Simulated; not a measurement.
Crystal: ScB2.

```xyz
3
Lattice="3.1500 0.0000 0.0000 -1.5750 2.7280 0.0000 0.0000 0.0000 3.5200" Properties=species:S:1:pos:R:3 pbc="T T T"
Sc    0.0000    0.0000    0.0000
B     1.5750    0.9093    1.7600
B     0.0000    1.8187    1.7600
```

Base run:

- Program: an electronic-structure code
- Functional: PBEsol
- Potentials or basis: built-in PAW
- Cutoff: 420 eV (not typed: the program's choice for these potentials)
- k mesh: 10 × 10 × 8
- Occupations: fermi-dirac, width 0.05 eV
- Spin: no spin polarisation
- Hubbard terms: Sc d U = 4 eV

Its results: band gap on the k mesh none (metal or under the smearing width); pressure 0.4 GPa.

Question: The run is repeated on the same cell with these changes: hubbard terms from Sc d U = 4 eV to Sc d U = 8 eV. What comes out?

Answer: Band gap on the k mesh none (metal or under the smearing width); pressure 6.7 GPa.

Caveats: U without spin polarisation on a metal has little footing; the PAW data sets come from PBE, with cores solved anew for the run's functional, which leaves a small shift of forces and pressure; the U is typed as a test and isn't derived for this compound.

Cost: of two timed runs behind this (PBEsol+U band structure; inputs of 3 atoms), the shorter needed 1.3 s of wall time and the longer 1.5 s, on 2 threads of AMD EPYC 9R45 (Zen 5). The hosts were shared, so the times are rough. The program was a development build.
